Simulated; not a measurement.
## The polar optical mode of CsH at 2 GPa, worked through

Method: DFT PBE, scalar-relativistic, plane waves, PAW. Settings: 420 eV plane-wave cutoff, Γ-centred 6×6×6 mesh, fixed occupations. No spin polarisation. Phonons by linear response, acoustic sum rule imposed.

The cell, relaxed at 2 GPa:
```xyz
2
Lattice="3.6942 0.0000 0.0000 0.0000 3.6942 0.0000 0.0000 0.0000 3.6942" Properties=species:S:1:pos:R:3 pbc="T T T"
Cs    0.0000    0.0000    0.0000
H     1.8471    1.8471    1.8471
```

Spin–orbit coupling is left out, which matters for heavy elements. The run warned that the force constants aren't converged on this k mesh, so the frequencies and all that is formed from them are rough.

Linear response gives ν_TO = 397.4 cm⁻¹, Born charges ±1.173 e (positive on Cs) and ε∞ = 3.848. The primitive cell holds 50.417 Å³, and the masses are 132.905 and 1.008 amu.

Task: Find ν_LO and the static dielectric constant.

Result: The long-wave field adds a restoring force: ω_LO² − ω_TO² = Z*²e²/(ε_vac ε∞ μV). In these units ν_LO² − ν_TO² = 4.92064×10⁷ Z*²/(μ V ε∞) cm⁻², with μ = m₁m₂/(m₁ + m₂) = 1.000 amu: 348636 cm⁻². So ν_LO = √(397.4² + 348636) = 711.7 cm⁻¹, and the run gives 711.7. Lyddane–Sachs–Teller then gives ε0 = ε∞ (ν_LO/ν_TO)² = 12.34, against 12.34 in the run (it forms both from the same three quantities, so the match checks the arithmetic only). Between ν_TO and ν_LO the dielectric function is negative and an undamped crystal reflects fully: a reststrahlen band from 14.1 to 25.2 μm.

Task: What do the Clausius–Mossotti polarisability and the Szigeti charge come to?

Result: With the Lorentz local field, α = (3V/4π)(ε∞ − 1)/(ε∞ + 2) = 5.86 Å³ for the pair, and e_S = 3Z*/(ε∞ + 2) = 0.60 e. The Born charge includes the electrons' response to the dipole's own local field, and e_S takes that enhancement out. The Lorentz field assumes point-like polarisable ions, a fair picture at this small ε∞.

Task: How strongly does a slow electron couple to the LO mode?

Result: For one isotropic parabolic band, Fröhlich's constant is α_F = (1/ε∞ − 1/ε0) √(m* Ry/ħω_LO), with Ry = 13.606 eV, ħω_LO = 88.2 meV and m* in free-electron masses: α_F = 0.1788 × 12.42 × √m* = 2.22 √m*. The band mass isn't part of this run; for m* = 0.1, 0.3 and 1 it gives 0.70, 1.22, 2.22. In weak coupling the polaron lies α_F ħω_LO below the band edge (107 meV at m* = 0.3) with a mass m*(1 + α_F/6); past α_F of about 5 or 6 that expansion fails. A semilocal functional's ε∞ tends to be too large, which taken alone lowers α_F.

This CsCl-type form isn't the usual stable structure of the compound at low pressure.

Run time: the PBE phonon run behind this took 15 s of wall time on one thread (processor not recorded). The program was a development build.
